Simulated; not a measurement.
Take a crystal in which Na has been replaced by Rb on all its sites, with the cell rescaled by a rough guess (in some cases also distorted within its space group) and nothing relaxed:

```yaml
crystal:
  lattice:
    - [3.89807, 0.00000, 0.00000]
    - [0.00000, 3.89807, 0.00000]
    - [0.00000, 0.00000, 3.89807]
  atoms:
    - { symbol: Rb, position: [0.00000, 0.00000, 0.00000] }
    - { symbol: Cl, position: [0.50000, 0.50000, 0.50000] }
```

Computed with an electronic-structure code, DFT PBE, scalar-relativistic, plane waves, PAW.

Settings: cutoff 420 eV, Γ-centred mesh 6×6×6 on the computed 2-atom cell, Gaussian smearing of 0.02 eV; no spin polarisation.

(1) What pressure does the cell carry?

(2) Is it a metal on this mesh?

(3) What is its energy against the elements in their standard states?

Answers

(1) The pressure is 1.6 GPa (positive in compression), so the cell would expand.

(2) No: the gap is 5.11 eV, the least direct gap 5.19 eV.

(3) -1.913 eV/atom at this unrelaxed geometry, with the elements in the same functional.

This CsCl-type form isn't the usual stable structure of the compound.

Time and hardware: 3 timed runs behind this took 0.95 to 5.9 s of wall time each, on one thread (processor not recorded). For example: PBE single point, 0.95 s. The program was a development build.
